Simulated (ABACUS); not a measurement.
# GaP (P6_3mc) in ABACUS: a series of runs

One crystal, GaP, is run at these levels: PBE; tasks: band structure, equation of state.

All numbers are computed with ABACUS 3.10.1; they aren't measurements. Logs are shortened: lines on timing, memory, paths and dates and some standing lists are left out, and cuts for length are marked.

## (1) The crystal as given

The structure is hexagonal, space group P6_3mc (No. 186). Conventional cell: a = 3.842 Å, b = 3.842 Å, c = 6.333 Å, α = 90.00°, β = 90.00°, γ = 120.00°. Ga (site symmetry 3m) has 4 P at 2.36 to 2.37 Å as nearest neighbours. P (site symmetry 3m) is surrounded by 4 Ga at 2.36 to 2.37 Å.

Measurements of this composition are mostly on another form, of space group No. 216.

## (2) Band structure, PBE

INPUT

```
INPUT_PARAMETERS
suffix              GaP
calculation         nscf
basis_type          pw
pseudo_dir          ./
symmetry            -1
dft_functional      pbe
ecutwfc             81.0
pseudo_rcut         10
nspin               1
nbands              28
ks_solver           dav
smearing_method     fd
smearing_sigma      0.00367493
scf_thr             1e-08
scf_nmax            100
mixing_type         broyden
mixing_beta         0.7
init_chg            file
pw_diag_thr         1e-07
out_band            1
kpar                4
```

STRU

```
ATOMIC_SPECIES
Ga 69.7230 31_Ga_13_1.9_2.4_pbe_n_v1.0.upf
P 30.9738 15_P_5_1.8_1.9_pbe_n_v1.0.upf

LATTICE_CONSTANT
1.8897261246

LATTICE_VECTORS
3.8417188846 0.0000000000 0.0000000000
-1.9208594423 3.3270261483 0.0000000000
0.0000000000 0.0000000000 6.3329327300

ATOMIC_POSITIONS
Direct

Ga
0.0
2
0.3333333333 0.6666666667 0.0000544900 1 1 1
0.6666666667 0.3333333333 0.5000544900 1 1 1

P
0.0
2
0.3333333333 0.6666666667 0.3739455100 1 1 1
0.6666666667 0.3333333333 0.8739455100 1 1 1
```

KPT

```
K_POINTS
12
Line
0.00000000 0.00000000 0.00000000 10 // G
0.50000000 0.00000000 0.00000000 10 // M
0.33333333 0.33333333 0.00000000 10 // K
0.00000000 0.00000000 0.00000000 10 // G
0.00000000 0.00000000 0.50000000 10 // A
0.50000000 0.00000000 0.50000000 10 // L
0.33333333 0.33333333 0.50000000 10 // H
0.00000000 0.00000000 0.50000000 1 // A
0.50000000 0.00000000 0.50000000 10 // L
0.50000000 0.00000000 0.00000000 1 // M
0.33333333 0.33333333 0.00000000 10 // K
0.33333333 0.33333333 0.50000000 1 // H
```

Potentials or basis: SPMS ONCV 1.0 PBE, plane waves.

Started as:

```
$ OMP_NUM_THREADS=1 mpirun -np 4 abacus > log
```

running log:

```text
ABACUS v3.10.1

               Atomic-orbital Based Ab-initio Computation at UStc

 ------------------------------------------------------------------------------------

 READING GENERAL INFORMATION
                           global_out_dir = OUT.GaP/
                           global_in_card = INPUT
                               pseudo_dir = ./
[... 8 lines left out ...]

 READING ATOM TYPE 1
                               atom label = Ga
                      L=0, number of zeta = 1
                      L=1, number of zeta = 1
                      L=2, number of zeta = 1
             number of atom for this type = 2

 READING ATOM TYPE 2
                               atom label = P
                      L=0, number of zeta = 1
                      L=1, number of zeta = 1
                      L=2, number of zeta = 1
             number of atom for this type = 2

                        TOTAL ATOM NUMBER = 4
DIRECT COORDINATES
    atom                   x                   y                   z     mag                  vx                  vy                  vz
taud_Ga1            0.3333333333        0.6666666667        0.0000544900  0.0000        0.0000000000        0.0000000000        0.0000000000
taud_Ga2            0.6666666667        0.3333333333        0.5000544900  0.0000        0.0000000000        0.0000000000        0.0000000000
taud_P1            0.3333333333        0.6666666667        0.3739455100  0.0000        0.0000000000        0.0000000000        0.0000000000
taud_P2            0.6666666667        0.3333333333        0.8739455100  0.0000        0.0000000000        0.0000000000        0.0000000000

                          Volume (Bohr^3) = 546.24
                             Volume (A^3) = 80.9443

 Lattice vectors: (Cartesian coordinate: in unit of a_0)
             +3.84172                  +0                  +0
             -1.92086            +3.32703                  +0
                   +0                  +0            +6.33293
 Reciprocal vectors: (Cartesian coordinate: in unit of 2 pi/a_0)
              +0.2603           +0.150284                  -0
                   -0           +0.300569                  -0
                   +0                  -0           +0.157905
 The esolver type has been set to : ksdft_pw

                PAO radial cut off (Bohr) = 10

 Read in pseudopotential file is 31_Ga_13_1.9_2.4_pbe_n_v1.0.upf
                     pseudopotential type = NC
          exchange-correlation functional = PBE
                 nonlocal core correction = 1
                        valence electrons = 13
                                     lmax = 2
                           number of zeta = 3
                     number of projectors = 6
                           L of projector = 0
[... 5 lines left out ...]
                PAO radial cut off (Bohr) = 10

 Read in pseudopotential file is 15_P_5_1.8_1.9_pbe_n_v1.0.upf
                     pseudopotential type = NC
          exchange-correlation functional = PBE
                 nonlocal core correction = 1
                        valence electrons = 5
                                     lmax = 2
                           number of zeta = 2
                     number of projectors = 6
                           L of projector = 0
                           L of projector = 0
                           L of projector = 1
                           L of projector = 1
                           L of projector = 2
                           L of projector = 2
     initial pseudo atomic orbital number = 26

 SETUP THE ELECTRONS NUMBER
            electron number of element Ga = 13
      total electron number of element Ga = 26
             electron number of element P = 5
       total electron number of element P = 10
            AUTOSET number of electrons:  = 36
                           occupied bands = 18
                                   NBANDS = 28
                                   NLOCAL = 36

%%%%%%%%%%%%%%%%%%%%%%%%%%%%%%%%%%%%%%%%%%%%%%%%%%%%%%%%%%%%%%%%%%%%%%%%%%%%%%%%%%%%%%%%%%%%%%%%%%%%%%%%%%
 Warning: the number of valence electrons in pseudopotential > 3 for Ga: [Ar] 3d10 4s2 4p1
 Pseudopotentials with additional electrons can yield (more) accurate outcomes, but may be less efficient.
 If you're confident that your chosen pseudopotential is appropriate, you can safely ignore this warning.
%%%%%%%%%%%%%%%%%%%%%%%%%%%%%%%%%%%%%%%%%%%%%%%%%%%%%%%%%%%%%%%%%%%%%%%%%%%%%%%%%%%%%%%%%%%%%%%%%%%%%%%%%%

 SETUP THE PLANE WAVE BASIS
 energy cutoff for charge/potential (unit:Ry) = 324
            fft grid for charge/potential = [ 45, 45, 72 ]
                        fft grid division = [ 1, 1, 1 ]
        big fft grid for charge/potential = [ 45, 45, 72 ]
                                     nbxx = 145800
                                     nrxx = 145800

 SETUP PLANE WAVES FOR CHARGE/POTENTIAL
                    number of plane waves = 53733
                         number of sticks = 1165

 PARALLEL PW FOR CHARGE/POTENTIAL
     PROC   COLUMNS(POT)             PW
        1           1165          53733
 --------------- sum -------------------
        1           1165          53733
                            number of |g| = 2454
                                  max |g| = 29.3065
                                  min |g| = 0

----------- Double Check Mixing Parameters Begin ------------
mixing_type: broyden
mixing_beta: 0.7
mixing_gg0: 1
mixing_gg0_min: 0.1
mixing_ndim: 8
----------- Double Check Mixing Parameters End ------------

 SETUP K-POINTS
                                    nspin = 1
                                   nkstot = 93
K-POINTS DIRECT COORDINATES
 KPOINTS    DIRECT_X    DIRECT_Y    DIRECT_Z  WEIGHT
       1  0.00000000  0.00000000  0.00000000  1.0000
       2  0.05000000  0.00000000  0.00000000  1.0000
       3  0.10000000  0.00000000  0.00000000  1.0000
       4  0.15000000  0.00000000  0.00000000  1.0000
       5  0.20000000  0.00000000  0.00000000  1.0000
       6  0.25000000  0.00000000  0.00000000  1.0000
[... 22 lines left out ...]
      29  0.06666667  0.06666667  0.00000000  1.0000
      30  0.03333333  0.03333333  0.00000000  1.0000
[... 63 further k points ...]

           k-point number in this process = 24
       minimum distributed K point number = 23

[... K-POINTS CARTESIAN COORDINATES: 24 rows ...]

[... K-POINTS DIRECT COORDINATES: 24 rows ...]

 SETUP PLANE WAVES FOR WAVE FUNCTIONS
     energy cutoff for wavefunc (unit:Ry) = 81
              fft grid for wave functions = [ 45, 45, 72 ]
                    number of plane waves = 8113
                         number of sticks = 337

 PARALLEL PW FOR WAVE FUNCTIONS
     PROC   COLUMNS(POT)             PW
        1            337           8113
 --------------- sum -------------------
        1            337           8113

 SETUP NONLOCAL PSEUDOPOTENTIALS IN PLANE WAVE BASIS
 Ga non-local projectors:
 projector 1 L=0
 projector 2 L=0
 projector 3 L=1
 projector 4 L=1
 projector 5 L=2
 projector 6 L=2
 P non-local projectors:
 projector 1 L=0
 projector 2 L=0
 projector 3 L=1
 projector 4 L=1
 projector 5 L=2
 projector 6 L=2
      TOTAL NUMBER OF NONLOCAL PROJECTORS = 72

 Init Non-Local PseudoPotential table :
 Init Non-Local-Pseudopotential done.

                                     npwx = 6743

 Make real space PAO into reciprocal space.
       max mesh points in Pseudopotential = 1001
     dq(describe PAO in reciprocal space) = 0.01
                                    max q = 1084

 number of pseudo atomic orbitals for Ga is 3
WARNING: norm of atomic wavefunction # 2 of atomic type Ga is 0.999997, renormalized
WARNING: norm of atomic wavefunction # 3 of atomic type Ga is 0.998668, renormalized

 number of pseudo atomic orbitals for P is 2
WARNING: norm of atomic wavefunction # 2 of atomic type P is 0.999977, renormalized

 -------------------------------------------
 NONSELF-CONSISTENT
 -------------------------------------------
                                 init_chg = file
 try to read charge from file
 Read in the charge density: OUT.GaP//GaP-CHARGE-DENSITY.restart

 PW ALGORITHM --------------- ION=   1  ELEC=   1--------------------------------

 k(1/93) Iter steps (avg)=13 threshold=1e-07
 k(2/93) Iter steps (avg)=23 threshold=1e-07
 k(3/93) Iter steps (avg)=18 threshold=1e-07
 k(4/93) Iter steps (avg)=12 threshold=1e-07
 k(5/93) Iter steps (avg)=13 threshold=1e-07
 k(6/93) Iter steps (avg)=14 threshold=1e-07
 k(7/93) Iter steps (avg)=16 threshold=1e-07
 k(8/93) Iter steps (avg)=23 threshold=1e-07
 k(9/93) Iter steps (avg)=27 threshold=1e-07
 k(10/93) Iter steps (avg)=35 threshold=1e-07
[... 4 lines left out ...]
 k(15/93) Iter steps (avg)=18 threshold=1e-07
 k(16/93) Iter steps (avg)=18 threshold=1e-07
 k(17/93) Iter steps (avg)=17 threshold=1e-07
 k(18/93) Iter steps (avg)=16 threshold=1e-07
 k(19/93) Iter steps (avg)=18 threshold=1e-07
 k(20/93) Iter steps (avg)=19 threshold=1e-07
 k(21/93) Iter steps (avg)=21 threshold=1e-07
 k(22/93) Iter steps (avg)=17 threshold=1e-07
 k(23/93) Iter steps (avg)=18 threshold=1e-07
 k(24/93) Iter steps (avg)=20 threshold=1e-07
[... levels at 24 k points of this process ...]

 Density error is 0.00000000000
                          Error Threshold = 1.00000000000e-07
----------------------------------------------------------
     Energy           Rydberg                 eV
----------------------------------------------------------
 E_KohnSham     -323.0006230124      -4394.6489305185
 E_KS(sigma->0) -323.0006230041      -4394.6489304050
 E_Harris       -323.0006230124      -4394.6489305185
 E_band         -6.7281877073        -91.5416900330
 E_one_elec     -140.7706399190      -1915.2828140046
 E_Hartree      97.5506695404        1327.2449494645
 E_xc           -86.9983860733       -1183.6737674002
 E_Ewald        -192.7822665439      -2622.9372983512
 E_entropy(-TS) -0.0000000167        -0.0000002271
 E_descf        0.0000000000         0.0000000000
 E_exx          0.0000000000         0.0000000000
 E_Fermi        0.6300322653         8.5720287319
----------------------------------------------------------

 charge density convergence is achieved
 final etot is -4394.6489305 eV
 EFERMI = 8.5720287319 eV

 STATE ENERGY(eV) AND OCCUPATIONS    NSPIN == 1
 1/24 kpoint (Cartesian) = 0.0000 0.0000 0.0000 (6743 pws)
       1       -6.89703      0.0215054
       2       -6.81616      0.0215054
       3       -6.81204      0.0215054
       4       -6.81204      0.0215054
       5       -6.79780      0.0215054
       6       -6.79780      0.0215054
[... 20 lines left out ...]
      27        15.7732    6.07822e-65
      28        16.2732    2.76182e-69

 2/24 kpoint (Cartesian) = 0.013015 0.0075142 0.0000 (6724 pws)
       1       -6.89777      0.0215054
       2       -6.81603      0.0215054
       3       -6.81386      0.0215054
       4       -6.81122      0.0215054
       5       -6.79686      0.0215054
       6       -6.79677      0.0215054
[... 20 lines left out ...]
      27        15.7140    1.98707e-64
      28        16.4874    3.80908e-71

 3/24 kpoint (Cartesian) = 0.026030 0.015028 0.0000 (6720 pws)
       1       -6.89998      0.0215054
       2       -6.82201      0.0215054
       3       -6.81267      0.0215054
       4       -6.80889      0.0215054
       5       -6.79408      0.0215054
       6       -6.79381      0.0215054
[... 20 lines left out ...]
      27        15.5912    2.31798e-63
      28        16.4809    4.33444e-71

 4/24 kpoint (Cartesian) = 0.039045 0.022543 0.0000 (6726 pws)
       1       -6.90353      0.0215054
       2       -6.83249      0.0215054
       3       -6.80948      0.0215054
       4       -6.80546      0.0215054
       5       -6.78960      0.0215054
       6       -6.78926      0.0215054
[... 20 lines left out ...]
      27        15.5115    1.14128e-62
      28        16.0825    1.25174e-67

 5/24 kpoint (Cartesian) = 0.052060 0.030057 0.0000 (6718 pws)
       1       -6.90814      0.0215054
       2       -6.84520      0.0215054
       3       -6.80565      0.0215054
       4       -6.80151      0.0215054
       5       -6.78376      0.0215054
       6       -6.78365      0.0215054
[... 20 lines left out ...]
      27        15.5759    3.14714e-63
      28        15.7654    7.11085e-65

 6/24 kpoint (Cartesian) = 0.065075 0.037571 0.0000 (6726 pws)
       1       -6.91334      0.0215054
       2       -6.85873      0.0215054
       3       -6.80165      0.0215054
       4       -6.79767      0.0215054
       5       -6.77761      0.0215054
       6       -6.77720      0.0215054
[... 20 lines left out ...]
      27        15.5269    8.37403e-63
      28        15.8611    1.04883e-65

[... levels at 18 further k points ...]

 --------------------------------------------
 !FINAL_ETOT_IS -4394.648930518530 eV
 --------------------------------------------

 Output bands in file: OUT.GaP/BANDS_1.dat
```

It took 23 s on 4 MPI ranks of AMD EPYC 7R43 (Zen 3), shared host; peak memory 0.76 GiB.

What came out:

```
Band gap along the path : 1.36 eV, direct
```

Levels at the corners of the path, in eV from the Fermi level:
```tsv
point	band 15	band 16	band 17	band 18	band 19	band 20	band 21	band 22
Γ	-1.93	-0.87	-0.69	-0.69	0.67	1.14	2.96	2.96
M	-4.89	-3.44	-3.16	-1.90	0.83	2.18	3.11	3.94
K	-5.38	-3.81	-3.81	-3.57	1.53	4.29	4.29	6.14
Γ	-1.93	-0.87	-0.69	-0.69	0.67	1.14	2.96	2.96
A	-1.39	-1.39	-1.39	-1.39	1.45	1.45	3.73	3.73
L	-2.87	-2.87	-2.80	-2.80	1.00	1.00	2.35	2.35
H	-4.65	-4.65	-2.43	-2.43	1.78	1.78	4.13	4.13
A	-1.39	-1.39	-1.39	-1.39	1.45	1.45	3.73	3.73
L	-2.87	-2.87	-2.80	-2.80	1.00	1.00	2.35	2.35
M	-4.89	-3.44	-3.16	-1.90	0.83	2.18	3.11	3.94
K	-5.38	-3.81	-3.81	-3.57	1.53	4.29	4.29	6.14
H	-4.65	-4.65	-2.43	-2.43	1.78	1.78	4.13	4.13
```

Caveat: the density is read from an earlier self-consistent run, whose mesh may be coarse.

## (3) Equation of state, PBE, 19.02 Å³/atom (volume scaled by 0.94)

INPUT

```
INPUT_PARAMETERS
suffix              GaP
calculation         scf
basis_type          pw
pseudo_dir          ./
symmetry            1
dft_functional      pbe
ecutwfc             81
pseudo_rcut         10
nspin               1
nbands              22
ks_solver           dav
smearing_method     fd
smearing_sigma      0.00367493
scf_thr             1e-08
scf_nmax            100
mixing_type         broyden
mixing_beta         0.7
cal_force           1
cal_stress          1
kpar                4
```

STRU, as its differences from that of step 2:

```diff
@@ -8,5 +8,5 @@
 LATTICE_VECTORS
-3.8417188846 0.0000000000 0.0000000000
--1.9208594423 3.3270261483 0.0000000000
-0.0000000000 0.0000000000 6.3329327300
+3.7632944529 0.0000000000 0.0000000000
+-1.8816472265 3.2591085982 0.0000000000
+0.0000000000 0.0000000000 6.2036529297
```

KPT

```
K_POINTS
0
Gamma
6 6 3 0 0 0
```

Potentials or basis: SPMS ONCV 1.0 PBE, plane waves.

Started as:

```
$ OMP_NUM_THREADS=1 mpirun -np 4 abacus > log
```

It took 11 s on 4 MPI ranks of AMD EPYC 7R43 (Zen 3), shared host; peak memory 0.52 GiB.

The run converged. Its results:

* Free energy: -4395.8058 eV
* Pressure: 9.0 GPa
* Largest force: 0.030 eV/Å
* Band gap on the k mesh: 1.43 eV, indirect (least direct gap 1.52 eV)

Caveat: there are fewer bands than atomic start orbitals, so a level may be missed at k points of high symmetry; an odd mesh through Γ misses points on the zone boundary, where band edges often lie.

## (4) Equation of state, PBE, 19.83 Å³/atom (volume scaled by 0.98)

INPUT is that of step 3.

STRU, as its differences from that of step 3:

```diff
@@ -8,5 +8,5 @@
 LATTICE_VECTORS
-3.7632944529 0.0000000000 0.0000000000
--1.8816472265 3.2591085982 0.0000000000
-0.0000000000 0.0000000000 6.2036529297
+3.8159347595 0.0000000000 0.0000000000
+-1.9079673797 3.3046964409 0.0000000000
+0.0000000000 0.0000000000 6.2904285451
```

KPT is that of step 3.

Started as:

```
$ OMP_NUM_THREADS=1 mpirun -np 4 abacus > log
```

Wall time 12 s (4 MPI ranks of AMD EPYC 7R43 (Zen 3), shared host); peak memory 0.56 GiB.

The run converged. Its results:

```yaml
Free_energy: -4395.9416 eV
Pressure: 4.6 GPa
Largest_force: 0.013 eV/Å
Band_gap_on_the_k_mesh: 1.41 eV, direct
```

Caveat: there are fewer bands than atomic start orbitals, so a level may be missed at k points of high symmetry; an odd mesh through Γ misses points on the zone boundary, where band edges often lie.

## (5) Equation of state, PBE, 20.64 Å³/atom (volume scaled by 1.02)

INPUT is that of step 4.

STRU, as its differences from that of step 4:

```diff
@@ -8,5 +8,5 @@
 LATTICE_VECTORS
-3.8159347595 0.0000000000 0.0000000000
--1.9079673797 3.3046964409 0.0000000000
-0.0000000000 0.0000000000 6.2904285451
+3.8671614730 0.0000000000 0.0000000000
+-1.9335807365 3.3490600762 0.0000000000
+0.0000000000 0.0000000000 6.3748739041
```

KPT is that of step 4.

Started as:

```
$ OMP_NUM_THREADS=1 mpirun -np 4 abacus > log
```

It took 11 s on 4 MPI ranks of AMD EPYC 7R43 (Zen 3), shared host; peak memory 0.56 GiB.

Results (log left out):

```
Free energy            : -4395.9974 eV
Pressure               : 1.1 GPa
Band gap on the k mesh : 1.31 eV, direct
```

Caveat: there are fewer bands than atomic start orbitals, so a level may be missed at k points of high symmetry; an odd mesh through Γ misses points on the zone boundary, where band edges often lie.

## (6) Equation of state, PBE, 21.45 Å³/atom (volume scaled by 1.06)

INPUT is that of step 5.

STRU, as its differences from that of step 5:

```diff
@@ -8,5 +8,5 @@
 LATTICE_VECTORS
-3.8671614730 0.0000000000 0.0000000000
--1.9335807365 3.3490600762 0.0000000000
-0.0000000000 0.0000000000 6.3748739041
+3.9170658349 0.0000000000 0.0000000000
+-1.9585329174 3.3922785213 0.0000000000
+0.0000000000 0.0000000000 6.4571394150
```

KPT is that of step 5.

Potentials or basis: SPMS ONCV 1.0 PBE, plane waves.

Started as:

```
$ OMP_NUM_THREADS=1 mpirun -np 4 abacus > log
```

Wall time 12 s (4 MPI ranks of AMD EPYC 7R43 (Zen 3), shared host); peak memory 0.56 GiB.

Results (log left out):

```
Free energy            : -4395.9885 eV
Pressure               : -1.8 GPa
Largest force          : 0.012 eV/Å
Band gap on the k mesh : 1.21 eV, direct
```

Caveat: there are fewer bands than atomic start orbitals, so a level may be missed at k points of high symmetry; an odd mesh through Γ misses points on the zone boundary, where band edges often lie.

## (7) Equation of state, PBE

This step only gathers the single runs of the series.

What came out:

- Equilibrium volume: 20.92 Å³/atom
- Bulk modulus at fixed shape and positions: 77 GPa
- Pressure derivative of the bulk modulus: 4.5 (rough: it moves with the points fitted)

Energy against volume, from the lowest point:
| volume (Å³/atom) | energy (meV/atom) |
| --- | --- |
| 19.022 | 47.91 |
| 19.831 | 13.95 |
| 20.641 | 0.00 |
| 21.450 | 2.21 |

Caveat: the cell was scaled at fixed shape and fractional positions, which overstates the stiffness of a crystal with free parameters, most of all of layers and chains.
